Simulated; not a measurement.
A run of the program is set up as follows.

The input input.yaml:

```yaml
crystal:
  lattice:
    - [3.30558441, 0.0, 0.0]
    - [0.0, 3.30558441, 0.0]
    - [0.0, 0.0, 3.30558441]
  atoms:
    - { symbol: Hf, position: [0.0, 0.0, 0.0] }
    - { symbol: Pd, position: [0.5, 0.5, 0.5] }
kpoints:
  mp_grid: { grid: [8, 8, 8] }
scf:
  occupations: { method: fermi_dirac, width: 0.05 }
hamiltonian:
  xc: rpbe
  dispersion: d3bj
  pseudopotentials: { kind: all_electron, lapw: { basis_error: 0.001 } }
output:
  forces: true
  stress: true
relax:
  f_tol: 0.01
  max_steps: 60
  cell: {}
```

Potentials or basis: all-electron LAPW, scalar-relativistic.

Command:

```bash
$ dft run input.yaml --threads 1 --pin off --max-ram 3072MiB --backend cpu --events-out ev --progress --plain --runs-dir out
```

Problem. Estimate the relaxed volume.

Solution. 15.44 Å³/atom.

Problem. What does it give for the space group after relaxing (to 0.05 Å)?

Solution. Pm-3m (No. 221).

Problem. Estimate the relaxed cell.

Solution. a = 3.137 Å, b = 3.137 Å, c = 3.137 Å, α = 90.00°, β = 90.00°, γ = 90.00°.

Final structure:
```
Hf Pd
1.0
     3.13704    0.00000    0.00000
     0.00000    3.13704    0.00000
     0.00000    0.00000    3.13704
Hf Pd
1 1
Cartesian
  0.0000 0.0000 0.0000
  1.5685 1.5685 1.5685
```

Spin-orbit coupling is left out, which matters for the levels of Hf.

Time and hardware: the RPBE+D3(BJ) cell relaxation behind this (2 atoms in its input) needed 51 s of wall time on one thread of Intel Xeon Platinum 8488C (Sapphire Rapids), with a peak memory of 0.39 GiB. The host was shared with other jobs. The program was a development build.
